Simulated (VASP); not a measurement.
# Nb4N3 (I4/mmm) in VASP: equation of state, part 2 of 2

VASP 6.6.1.

## Step 4: Equation of state, PBE, 11.96 Å³/atom (volume scaled by 0.98)

The input, INCAR:

```
PREC = Accurate ; ENCUT = 520
EDIFF = 1E-7 ; ISMEAR = -1
SIGMA = 0.05 ; LREAL = F
LASPH = T ; NELM = 100
ALGO = Normal ; ISIF = 2
LWAVE = F ; LCHARG = F
GGA = PE ; NBANDS = 42
```

The input, KPOINTS:

```
regular mesh
0
Gamma
  9 9 9
```

The input, POSCAR:

```
Nb4N3
1.0
   -2.1997414313      2.1997414313      4.3266688641
    2.1997414313     -2.1997414313      4.3266688641
    2.1997414313      2.1997414313     -4.3266688641
Nb N
4 3
Direct
    0.5000000000      0.0000000000      0.5000000000
    0.2538780000      0.2538780000      0.0000000000
    0.7461220000      0.7461220000      0.0000000000
    0.0000000000      0.5000000000      0.5000000000
    0.0000000000      0.0000000000      0.0000000000
    0.7500000000      0.2500000000      0.5000000000
    0.2500000000      0.7500000000      0.5000000000
```

Potentials or basis: VASP PAW PBE potentials, release 64 (Nb_sv, N).

Launch:

```sh
$ cat potpaw_PBE.64/Nb_sv/POTCAR potpaw_PBE.64/N/POTCAR > POTCAR
$ mpirun -np 1 vasp_std > vasp.out
```

OUTCAR:

```text
PREC = Accurate
   ENCUT = 520
   EDIFF = 1E-7
   ISMEAR = -1
   LREAL = F
   LASPH = T
   NELM = 100
   ISIF = 2
   GGA = PE

 Found     75 irreducible k-points:

 Following reciprocal coordinates:
            Coordinates               Weight
  0.000000  0.000000  0.000000      1.000000
  0.111111  0.000000  0.000000      8.000000
  0.222222  0.000000 -0.000000      8.000000
  0.333333 -0.000000  0.000000      8.000000
  0.444444  0.000000 -0.000000      8.000000
  0.111111  0.111111  0.000000      8.000000
   k-points           NKPTS =     75   k-points in BZ     NKDIM =     75   number of bands    NBANDS=     42
   number of dos      NEDOS =    301   number of ions     NIONS =      7
   total plane-waves  NPLWV =  64000
   dimension x,y,z NGX =    40 NGY =   40 NGZ =   40
   dimension x,y,z NGXF=    80 NGYF=   80 NGZF=   80
   ions per type =               4   3
   NGX,Y,Z   is equivalent  to a cutoff of  12.48, 12.48, 12.48 a.u.
   NGXF,Y,Z  is equivalent  to a cutoff of  24.96, 24.96, 24.96 a.u.
 SYSTEM =  unknown system
   PREC   = accura    normal or accurate (medium, high low for compatibility)
   ISTART =      0    job   : 0-new  1-cont  2-samecut
   ICHARG =      2    charge: 1-file 2-atom 10-const
   ISPIN  =      1    spin polarized calculation?
   LNONCOLLINEAR =      F non collinear calculations
   LSORBIT =      F    spin-orbit coupling
   LASPH  =      T    aspherical Exc in radial PAW
   ENCUT  =  520.0 eV  38.22 Ry    6.18 a.u.   9.91  9.91  9.91*2*pi/ulx,y,z
   NELM   =    100;   NELMIN=  2; NELMDL= -5     # of ELM steps
   EDIFF  = 0.1E-06   stopping-criterion for ELM
   LREAL  =      F    real-space projection
   EDIFFG = 0.1E-05   stopping-criterion for IOM
   NSW    =      0    number of steps for IOM
   IBRION =     -1    ionic relax: 0-MD 1-quasi-New 2-CG
   NFREE  =      0    steps in history (QN), initial steepest desc. (CG)
   ISIF   =      2    stress and relaxation
   ISYM   =      2    0-nonsym 1-usesym 2-fastsym
   POTIM  = 0.5000    time-step for ionic-motion
   TEBEG  =    0.0;   TEEND  =   0.0 temperature during run
   PSTRESS=    0.0 pullay stress
   NELECT =      67.0000    total number of electrons
   NUPDOWN=      -1.0000    fix difference up-down
   EMIN   =  10.00;   EMAX   =-10.00  energy-range for DOS
   EFERMI =   0.00;   METHOD = LEGACY
   ISMEAR =    -1;   SIGMA  =   0.05  broadening in eV -4-tet -1-fermi 0-gaus
   EFERMI_NEDOS =   21; number of points for ismear=-14 and -15
   IALGO  =     38    algorithm
   IMIX   =      4    mixing-type and parameters
     AMIX     =   0.40;   BMIX     =  1.00
     AMIX_MAG =   1.60;   BMIX_MAG =  1.00
  volume/ion in A,a.u.               =      11.96        80.73
  Fermi-wavevector in a.u.,A,eV,Ry     =   1.519780  2.871968 31.425811  2.309732
  Thomas-Fermi vector in A             =   2.628720
   LORBIT       =      0    0 simple, 1 ext, 2 COOP (PROOUT), +10 PAW based schemes
   GGA     = PE    functional components
   LHFCALC =     F    Hartree Fock is set to
   AEXX    =    0.0000 exact exchange contribution
   IVDW    =     0    specifies the selected vdW correction
   LEPSILON=     F    determine dielectric tensor
   LRPA    =     F    only Hartree local field effects (RPA)
 non-spin polarized calculation
  energy-cutoff  :      520.00
  volume of cell :       83.74
 maximum number of plane-waves:      2284
   NGX = 19   NGY = 19   NGZ = 19

 number of electron      67.0000001 magnetization

 Free energy of the ion-electron system (eV)
  ---------------------------------------------------
  ext. energy  EPLUGINS =         0.00000000
  ---------------------------------------------------
  free energy    TOTEN  =       -73.05108125 eV

  energy without entropy =      -73.02975440  energy(sigma->0) =      -73.04041782

 E-fermi :  12.7222     XC(G=0): -13.0383

 val. band max:       12.6982526734   @ k =  -0.1111   0.3333   0.1111
 cond. band min:      12.7259735706   @ k =  -0.2222  -0.4444   0.2222
 fundamental gap:      0.0277208972
 Fermi energy:        12.7222129503

 k-point     1 :       0.0000    0.0000    0.0000
  band No.  band energies     occupation
      1     -43.1915      2.00000
      2     -43.0859      2.00000
      3     -42.6432      2.00000
      4     -42.5769      2.00000
      5     -19.5738      2.00000
      6     -19.5738      2.00000
[... 34 lines left out ...]
     41      15.6568      0.00000
     42      15.8768      0.00000

 k-point     2 :       0.1111    0.0000    0.0000
  band No.  band energies     occupation
      1     -43.1874      2.00000
      2     -43.0886      2.00000
      3     -42.6421      2.00000
      4     -42.5794      2.00000
      5     -19.5890      2.00000
      6     -19.5646      2.00000
[... 34 lines left out ...]
     41      15.5465      0.00000
     42      15.7859      0.00000

 k-point     3 :       0.2222    0.0000   -0.0000
  band No.  band energies     occupation
      1     -43.1761      2.00000
      2     -43.0962      2.00000
      3     -42.6386      2.00000
      4     -42.5865      2.00000
      5     -19.6119      2.00000
      6     -19.5371      2.00000
[... 34 lines left out ...]
     41      15.4847      0.00000
     42      15.8899      0.00000

 k-point     4 :       0.3333   -0.0000    0.0000
  band No.  band energies     occupation
      1     -43.1598      2.00000
      2     -43.1083      2.00000
      3     -42.6320      2.00000
      4     -42.5973      2.00000
      5     -19.6056      2.00000
      6     -19.4925      2.00000
[... 34 lines left out ...]
     41      15.4581      0.00000
     42      15.6336      0.00000

 k-point     5 :       0.4444    0.0000   -0.0000
  band No.  band energies     occupation
      1     -43.1415      2.00000
      2     -43.1237      2.00000
      3     -42.6222      2.00000
      4     -42.6100      2.00000
      5     -19.5561      2.00000
      6     -19.4782      2.00000
[... 34 lines left out ...]
     41      15.4248      0.00000
     42      15.4417      0.00000

 k-point     6 :       0.1111    0.1111    0.0000
  band No.  band energies     occupation
      1     -43.1828      2.00000
      2     -43.0911      2.00000
      3     -42.6419      2.00000
      4     -42.5817      2.00000
      5     -19.6343      2.00000
      6     -19.5329      2.00000
[... 34 lines left out ...]
     41      15.7192      0.00000
     42      15.7642      0.00000

 [... further k-points ...]
[... 5 lines left out ...]
  --------------------------------------------------------------------------------------
  -------------------------------------------------------------------------------------
  Total        0.0223830      0.0223830     -0.0375143      0.0000000     -0.0000000      0.0000000
  in kB        0.4282240      0.4282240     -0.7177117      0.0000000     -0.0000000      0.0000000
  external PRESSURE =       0.0462454 kB  Pullay stress =       0.0000000 kB

 VOLUME and BASIS-vectors are now :
 -----------------------------------------------------------------------------
  energy-cutoff  :      520.00
  volume of cell :       83.74
      direct lattice vectors                 reciprocal lattice vectors
    -2.199741431  2.199741431  4.326668864     0.000000000  0.227299442  0.115562345
     2.199741431 -2.199741431  4.326668864     0.227299442  0.000000000  0.115562345
     2.199741431  2.199741431 -4.326668864     0.227299442  0.227299442  0.000000000

 POSITION                                       TOTAL-FORCE (eV/Angst)
 -----------------------------------------------------------------------------------
      0.00000      2.19974      0.00000        -0.000000     -0.000000     -0.000000
      0.00000      0.00000      2.19689         0.000000      0.000000      0.037903
      0.00000      0.00000      6.45645         0.000000      0.000000     -0.037903
      2.19974      0.00000      0.00000        -0.000000     -0.000000     -0.000000
      0.00000      0.00000      0.00000        -0.000000     -0.000000     -0.000000
     -0.00000      2.19974      2.16333        -0.000000     -0.000000     -0.000000
      2.19974     -0.00000      2.16333        -0.000000     -0.000000     -0.000000
 -----------------------------------------------------------------------------------
    total drift:                               -0.000000     -0.000000      0.000000

  FREE ENERGIE OF THE ION-ELECTRON SYSTEM (eV)
  ---------------------------------------------------
  free  energy   TOTEN  =       -73.0510812479 eV

  energy  without entropy=      -73.0297544015  energy(sigma->0) =      -73.04041782
```

It took 6 min on 1 thread of Intel Xeon 6975P-C (Granite Rapids), shared host; peak memory 0.35 GiB.

What came out:

```
Free energy            : -73.0511 eV
Pressure               : 0.0 GPa
Largest force          : 0.038 eV/Å
Band gap on the k mesh : none (metal or under the smearing width)
```

## Step 5: Equation of state, PBE, 12.45 Å³/atom (volume scaled by 1.02)

The input, INCAR:

```
  ALGO = Normal
  EDIFF = 1E-7
  ENCUT = 520
  GGA = PE
  ISIF = 2
  ISMEAR = -1
  LASPH = T
  LCHARG = F
  LREAL = F
  LWAVE = F
  NBANDS = 42
  NELM = 80
  PREC = Accurate
  SIGMA = 0.05
```

The input, KPOINTS:

```
k-points
0
Gamma
  9 9 9
```

POSCAR, as its differences from that of step 4:

```diff
@@ -2,5 +2,5 @@
 1.0
-   -2.1997414313      2.1997414313      4.3266688641
-    2.1997414313     -2.1997414313      4.3266688641
-    2.1997414313      2.1997414313     -4.3266688641
+   -2.2292716857      2.2292716857      4.3847518871
+    2.2292716857     -2.2292716857      4.3847518871
+    2.2292716857      2.2292716857     -4.3847518871
 Nb N
```

Launch:

```sh
$ cat potpaw_PBE.64/Nb_sv/POTCAR potpaw_PBE.64/N/POTCAR > POTCAR
$ mpirun -np 1 vasp_std > vasp.out
```

Run time: 5.1 min. Hardware: 1 thread of Intel Xeon 6975P-C (Granite Rapids), shared host; peak memory 0.37 GiB.

Results (log left out):

| Quantity | Value |
| --- | --- |
| Free energy | -72.9387 eV |
| Pressure | -10.5 GPa |
| Largest force | 0.083 eV/Å |
| Band gap on the k mesh | none (metal or under the smearing width) |

## Step 6: Equation of state, PBE, 12.70 Å³/atom (volume scaled by 1.04)

The input, INCAR:

```
PREC     = Accurate       # precision mode
ENCUT    = 520            # plane-wave cutoff, eV
EDIFF    = 1E-7           # SCF threshold, eV
ISMEAR   = -1             # smearing method
SIGMA    = 0.05           # smearing width, eV
LREAL    = F              # projectors in reciprocal space
LASPH    = T              # aspherical terms in the spheres
NELM     = 100            # most SCF steps
ALGO     = Normal         # electronic algorithm
ISIF     = 2              # what is computed and relaxed
LWAVE    = F              # write WAVECAR
LCHARG   = F              # write CHGCAR
GGA      = PE             # functional
NBANDS   = 42             # bands
```

The input, KPOINTS:

```
Automatic mesh
0
Gamma
  9 9 9
```

POSCAR, as its differences from that of step 5:

```diff
@@ -2,5 +2,5 @@
 1.0
-   -2.2292716857      2.2292716857      4.3847518871
-    2.2292716857     -2.2292716857      4.3847518871
-    2.2292716857      2.2292716857     -4.3847518871
+   -2.2437478815      2.2437478815      4.4132250997
+    2.2437478815     -2.2437478815      4.4132250997
+    2.2437478815      2.2437478815     -4.4132250997
 Nb N
```

Potentials or basis: VASP PAW PBE potentials, release 64 (Nb_sv, N).

Launch:

```sh
$ cat potpaw_PBE.64/Nb_sv/POTCAR potpaw_PBE.64/N/POTCAR > POTCAR
$ mpirun -np 1 vasp_std > vasp.out
```

Run time: 7 min. Hardware: 1 thread of Intel Xeon 6975P-C (Granite Rapids), shared host; peak memory 0.37 GiB.

It converged, with:

| Property | Result |
| --- | --- |
| Free energy | -72.8043 eV |
| Pressure | -14.9 GPa |
| Largest force | 0.136 eV/Å |
| Band gap on the k mesh | none (metal or under the smearing width) |

## Step 7: Equation of state, PBE, 12.94 Å³/atom (volume scaled by 1.06)

The input, INCAR:

```
ALGO = Normal
EDIFF = 1E-7
ENCUT = 520
GGA = PE
ISIF = 2
ISMEAR = -1
LASPH = True
LCHARG = False
LREAL = False
LWAVE = False
NBANDS = 42
NELM = 100
PREC = Accurate
SIGMA = 0.05
```

The input, KPOINTS:

```
k-points
0
Gamma
  9 9 9
```

POSCAR, as its differences from that of step 6:

```diff
@@ -2,5 +2,5 @@
 1.0
-   -2.2437478815      2.2437478815      4.4132250997
-    2.2437478815     -2.2437478815      4.4132250997
-    2.2437478815      2.2437478815     -4.4132250997
+   -2.2580396546      2.2580396546      4.4413355716
+    2.2580396546     -2.2580396546      4.4413355716
+    2.2580396546      2.2580396546     -4.4413355716
 Nb N
```

Launch:

```sh
$ cat potpaw_PBE.64/Nb_sv/POTCAR potpaw_PBE.64/N/POTCAR > POTCAR
$ mpirun -np 1 vasp_std > vasp.out
```

Run time: 6.3 min. Hardware: 1 thread of Intel Xeon 6975P-C (Granite Rapids), shared host; peak memory 0.38 GiB.

The run converged. Its results:

| Item | Value |
| --- | --- |
| Free energy | -72.6251 eV |
| Pressure | -18.9 GPa |
| Largest force | 0.185 eV/Å |
| Band gap on the k mesh | none (metal or under the smearing width) |

## Step 8: Equation of state, PBE

Potentials or basis: VASP PAW PBE potentials, release 64 (Nb_sv, N).

No new run: the results of the series are fitted here.

Results:

| Quantity | Value |
| --- | --- |
| Equilibrium volume | 11.97 Å³/atom |
| Bulk modulus at fixed shape and positions | 286 GPa |
| Pressure derivative of the bulk modulus | 4.4 |

Energy against volume, from the lowest point:
| volume (Å³/atom) | energy (meV/atom) |
| --- | --- |
| 11.475 | 19.71 |
| 11.719 | 4.88 |
| 11.964 | 0.00 |
| 12.208 | 4.03 |
| 12.452 | 16.06 |
| 12.696 | 35.25 |
| 12.940 | 60.85 |

Caveat: the cell was scaled at fixed shape and fractional positions, which overstates the stiffness of a crystal with free parameters, most of all of layers and chains.
